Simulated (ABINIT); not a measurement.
Crystal: RbCaH3.

```
Rb Ca H
1.0
     4.54700    0.00000    0.00000
     0.00000    4.54700    0.00000
     0.00000    0.00000    4.54700
Rb Ca H
1 1 3
Direct
  0.00000 0.00000 0.00000
  0.50000 0.50000 0.50000
  0.50000 0.50000 0.00000
  0.50000 0.00000 0.50000
  0.00000 0.50000 0.50000
```

| Item | Value |
| --- | --- |
| Program | ABINIT 10.8.3 (patched build) |
| Task | single point |
| Functional | PBE |
| Potentials or basis | JTH PAW PBE v2.0 |
| Cutoff | 680 eV |
| k mesh | 6 × 6 × 6 |
| Occupations | fermi-dirac, width 0.05 eV |
| Spin | no spin polarisation |

On this cell: pressure -0.1 GPa; largest force zero by symmetry; band gap on the k mesh 3.29 eV, direct.

The same run follows on a disturbed copy (atoms moved at random, drawn with an rms of 0.05 Å):

```xyz
5
Lattice="4.5470 0.0000 0.0000 0.0000 4.5470 0.0000 0.0000 0.0000 4.5470" Properties=species:S:1:pos:R:3 pbc="T T T"
Rb    0.0664   -0.0224    0.0163
Ca    2.2420    2.3081    2.2808
H     2.2453    2.2783   -0.0097
H     2.2729    0.0114    2.2319
H     0.0224    2.2791    2.3207
```

Question: What does the disturbed cell give?

Answer: The energy moves by +2.9 meV/atom; pressure 0.0 GPa; largest force 0.322 eV/Å; band gap on the k mesh 3.29 eV, direct.

Forces in eV/Å, atoms in the order of the input:
```
Rb  -0.092  0.058 -0.014
Ca   0.278 -0.154 -0.049
H    0.007  0.018  0.068
H   -0.009  0.060  0.022
H   -0.185  0.018 -0.028
```

A k mesh can miss the band edges.

Cost: of two timed runs behind this (PBE single point; inputs of 5 atoms), the shorter took 37 s of wall time and the longer 3.3 min, on one thread of Arm Neoverse V1. Launch command: `abinit run.abi > log 2>&1`. The hosts were shared, so the times are rough.
